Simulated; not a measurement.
# Which way does PbO + MgSe ⇌ PbSe + MgO run?

Plane-wave DFT with scalar-relativistic PAW potentials, cutoff 500 eV, Γ-centred meshes chosen by cell and gap, Gaussian smearing with energies taken to zero width. Every cell was relaxed (cell and atoms) in a run of its own, within the symmetry of its start. Functional: r2SCAN.

Total energies hold large constants for each element; a whole number of eV per atom of each element is taken off below, which cancels in a balanced reaction.

| compound | lowest structure computed | structures tried | V (Å³/atom) | gap on mesh (eV) | E (eV per formula unit, common shift removed) |
| --- | --- | --- | --- | --- | --- |
| PbO | P4/nmm | 2 | 21.15 | 1.83 | -2.3337 |
| MgSe | P6_3mc | 2 | 26.30 | 3.34 | -3.4785 |
| PbSe | Fm-3m | 3 | 29.49 | 0.67 | -1.3328 |
| MgO | Fm-3m | 4 | 9.29 | 5.68 | -6.3350 |

Q: Work out the reaction energy at 0 K.

A: ΔE = E(PbSe) + E(MgO) − E(PbO) − E(MgSe) = -1.856 eV, or -179 kJ per mole of reaction (-464 meV/atom). The right side is lower: Pb takes Se and Mg takes O. Pauling's electronegativities (Mg 1.31, Pb 1.87; O 3.44, Se 2.55) would pair Mg with O, the most ionic bond; the result follows that. All four are computed as solids; where they are solids at ordinary conditions entropy changes little. A lower structure that wasn't tried would shift the value, and mixed crystals may lie lower than either side. This functional puts MgSe lowest in P6_3mc, which isn't its usual phase at room temperature.

Spin-orbit coupling is left out, which matters for the bands of heavy elements. For Tl, Pb and Bi spin-orbit coupling shifts energies too.

Timing: 4 timed runs behind this (r2SCAN cell relaxation; inputs of 2 to 4 atoms) took 3 to 98 s of wall time each, on 1 to 8 threads of various Arm Neoverse and Intel Xeon processors (where recorded). Launch command of the longest: `dft run input.yaml --threads 1 --pin off --max-ram 2560MiB --backend cpu --events-out ev --progress --plain --runs-dir out`. Some hosts were shared with other jobs. The program was a development build.
